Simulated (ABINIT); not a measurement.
Runs of ABINIT 10.8.3 (patched build) on Sb. The structure is trigonal, space group R-3m (No. 166). Conventional cell: a = 4.308 Å, b = 4.308 Å, c = 11.274 Å, α = 90.00°, β = 90.00°, γ = 120.00°. Sb (site symmetry 3m) is surrounded by 3 Sb at 2.91 Å. 

```csv
task,level,potentials or basis,cell,cutoff (eV),cell freedom (optcell),optimiser (ionmov),cutoff smearing ecutsm (Ha),force stop (Ha/bohr),fine-grid cutoff,gap on the mesh (eV),pressure (GPa),largest force (eV/Å)
relaxation of cell and atoms,PBEsol,JTH PAW PBE v2.0,relaxed,435,2,2,0.5,2e-05,870.764 eV,none,0.0,-
single point,PBEsol,PseudoDojo NC SR PBEsol v0.4.1 standard,as given,980,-,-,-,-,-,none,-1.3,0.04
single point,LDA,PseudoDojo NC SR LDA v0.4.1 standard,as given,1088,-,-,-,-,-,none,(a),0.06
positron lifetime,PBEsol,JTH PAW PBE v2.0,cell relaxed at zero pressure by an earlier run,435,-,-,0.5,-,870.764 eV,none,0.0,-
```

Alike in all rows: no spin polarisation; k mesh 6 × 6 × 6; smearing fermi-dirac 0.05 eV.

Q: Estimate the missing entries.

A: (a) -1.2.

Caveats: the PAW data sets were made with another functional, which shifts forces and pressure a little (some runs); the PAW basis is incomplete for the positron (some runs).

A k mesh can miss the band edges, and the runs leave out spin-orbit coupling on Sb.

A gap of «none» marks a metal or a gap under the smearing width.

Runs at the PBE level aren't shown here.

Cost: 4 timed runs behind this (inputs of 2 atoms) needed 25 s to 6.5 min of wall time each, on 1 to 4 threads or MPI ranks of Arm Neoverse V1. Of these: PBEsol single point, 25 s on 4 MPI ranks; LDA single point, 1.8 min on one thread; PBEsol cell relaxation, 6.5 min on one thread. Launch command of the longest: `abinit run.abi > log 2>&1`. The times give a sense of scale, and aren't a controlled comparison. The hosts were shared, so the times are rough.
